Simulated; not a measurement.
ZrTi: what symmetry allows forces and stress to be

```
Zr Ti
1.0
     2.91624   -0.08851    0.10770
    -1.53477    2.65829   -0.21540
     0.17044   -0.29523    4.95068
Zr Ti
1 1
Direct
  0.96286 0.98143 0.00000
  0.37047 0.68524 0.50000
```

All numbers below come from an electronic-structure code, DFT PBE, scalar-relativistic, plane waves, PAW.

Settings: cutoff 420 eV, Γ-centred mesh 14×14×8 on the computed 2-atom cell, Gaussian smearing of 0.10 eV; no spin polarisation.

This distorted cell has space group C2, with 2 operations.

Q: Without a calculation: in which directions can each atom feel a force?

A: A force must be left unchanged by every operation that keeps its atom in place, so it lies in the space that those operations leave fixed. Atoms that the group maps onto each other feel forces of one size.
```csv
atom,site symmetry,operations at the site,equivalent to atom,allowed force (Cartesian)
Zr1,2,2,1,"along (0.87, 0.50, 0.00)"
Ti2,2,2,2,"along (0.87, 0.50, 0.00)"
```

That leaves 2 independent force components of 6, tied by 1 condition that the forces sum to zero, so 1 remains. A relaxation in this cell that keeps the symmetry moves the atoms in these directions alone.

Q: And the stress tensor?

A: It must be invariant under the point group, which leaves 4 independent components. Linear relations between components hold in this frame.

Q: Do the computed values obey this?

A: Yes. Forces (eV/Å):
```
Zr1  0.169  0.098  0.000
Ti2 -0.169 -0.098  0.000
```

Stress (GPa, compression positive, xx yy zz yz xz xy): 12.47 8.16 6.67 1.28 -0.74 3.73. The program imposes the same operations on density, forces and stress, so this confirms the analysis and is no independent test of the calculation.

Timing: the PBE single point behind this (2 atoms in its input) took 29 s of wall time on one thread (processor not recorded). The program was a development build.
